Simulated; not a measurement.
**BaZn2Sb2: convergence with k mesh**

Input of the first run (k mesh 2 × 2 × 3); the others differ in this setting and in those tied to it:

Contents of input.yaml:

```yaml
crystal:
  lattice:
    - [-2.349745, 2.349745, 10.53241]
    - [2.349745, -2.349745, 10.53241]
    - [2.349745, 2.349745, -10.53241]
  atoms:
    - { symbol: Ba, position: [0.880818, 0.862336, 0.00551] }
    - { symbol: Sb, position: [0.335577, 0.322194, -0.00433] }
    - { symbol: Sb, position: [0.684062, 0.687597, 0.007868] }
    - { symbol: Zn, position: [0.239628, 0.751692, 0.498374] }
    - { symbol: Zn, position: [0.751281, 0.250616, 0.505782] }
hamiltonian:
  xc: r2scan
  pseudopotentials: { kind: paw }
kpoints:
  mp_grid: { grid: [2, 2, 3] }
scf:
  occupations: { method: fermi_dirac, width: 0.05 }
output:
  forces: true
  stress: true
  eigenvalues: true
```

Potentials or basis: built-in PAW.

Run with:

```bash
$ dft run input.yaml --threads 2 --pin off --max-ram 5632MiB --backend cpu --events-out ev --progress --plain --runs-dir out
```

The cell isn't the ideal one: atoms moved at random, drawn with an rms of 0.05 Å.

The cell comes from a database or a generator and needn't be the stable form of this composition.

Hardware: 2 threads of Arm Neoverse V2 (shared host).

Question: The values tried are 2 × 2 × 3, 3 × 3 × 4, 4 × 4 × 5, 4 × 4 × 6, 5 × 5 × 7, 7 × 7 × 9, 8 × 8 × 11, 10 × 10 × 13, loosest first. From which on does the largest force stay within 0.005 eV/Å of the tightest run that finished?

Answer: From 7 × 7 × 9 on.

```csv
k mesh,"energy less the tightest run, at zero smearing (meV/atom)",largest force (eV/Å),SCF cycles,CPU time (s),peak memory (GiB)
2 × 2 × 3,-13.44,0.289,9,23,0.84
3 × 3 × 4,-1.92,0.288,9,43,0.89
4 × 4 × 5,-0.72,0.314,9,84,0.98
4 × 4 × 6,-0.82,0.315,9,99,1
5 × 5 × 7,0.15,0.323,9,170,1.3
7 × 7 × 9,0.16,0.316,9,390,2.1
8 × 8 × 11,0.00,0.314,9,620,2.9
10 × 10 × 13,timed out after 480 s,-,-,-,-
```

Against the tightest run, the energy stays within 1 meV/atom from 4 × 4 × 5 on. Meshes of other sizes hit other points, so gaps and Fermi surfaces needn't settle smoothly. The tightest run that finished is the yardstick and may itself not be fully converged.

Caveat, for the tightest run too: the PAW data sets come from PBE, with cores solved anew for the run's functional, which leaves a small shift of forces and pressure. The run has no spin-orbit coupling, so splittings on Ba, Sb are missing.
